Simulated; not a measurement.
ZrB:

```
CELL_PARAMETERS angstrom
0.00000 2.32500 2.32500
2.32500 0.00000 2.32500
2.32500 2.32500 0.00000
ATOMIC_POSITIONS crystal
Zr 0.00000 0.00000 0.00000
B 0.50000 0.50000 0.50000
```

* Program: an electronic-structure code
* Task: relaxation of cell and atoms
* Functional: HSE06
* Potentials or basis: built-in PAW
* Cutoff: 420 eV (not typed: the program's choice for these potentials)
* k mesh: 5 × 5 × 5
* Occupations: fermi-dirac, width 0.05 eV
* Spin: no spin polarisation

At the start: volume 12.57 Å³/atom.

Task: Where does the relaxation end?

Result: It ends after 7 steps and the volume is 14.64 Å³/atom (+16.5 %); space group Fm-3m (No. 225, to 0.05 Å).

Step by step:
```tsv
step	energy change (eV)	largest force (eV/Å)	volume (Å³)
1	0.0000	0.0000	25.14
2	-0.3928	0.0000	28.99
3	-0.3939	0.0000	29.21
4	-0.3939	0.0000	29.26
5	-0.3977	0.0000	29.26
6	-0.3977	0.0000	29.28
7	-0.3977	0.0000	29.28
```

Final structure:
```xyz
2
Lattice="0.0000 2.4464 2.4464 2.4464 0.0000 2.4464 2.4464 2.4464 0.0000" Properties=species:S:1:pos:R:3 pbc="T T T"
Zr    0.0000    0.0000    0.0000
B     2.4464    2.4464    2.4464
```

Caveat: the k mesh is coarse (spacing up to 0.47 Å⁻¹), so the values aren't converged, least of all with exact exchange; the volume moved by over 15 %; the plane-wave basis is chosen anew once the cell has moved, so the energies of steps on either side of that aren't comparable; the volume moved by +17 % from the deposited cell, more than functionals usually miss; the PAW data sets come from PBE, with cores solved anew for the run's functional, which leaves a small shift of forces and pressure.

Run time: the HSE06 cell relaxation behind this (2 atoms in its input) took 48 s of wall time on one NVIDIA H100 GPU, with 2 threads of AMD EPYC 7R13 (Zen 3). The host was shared, and the program was a development build.
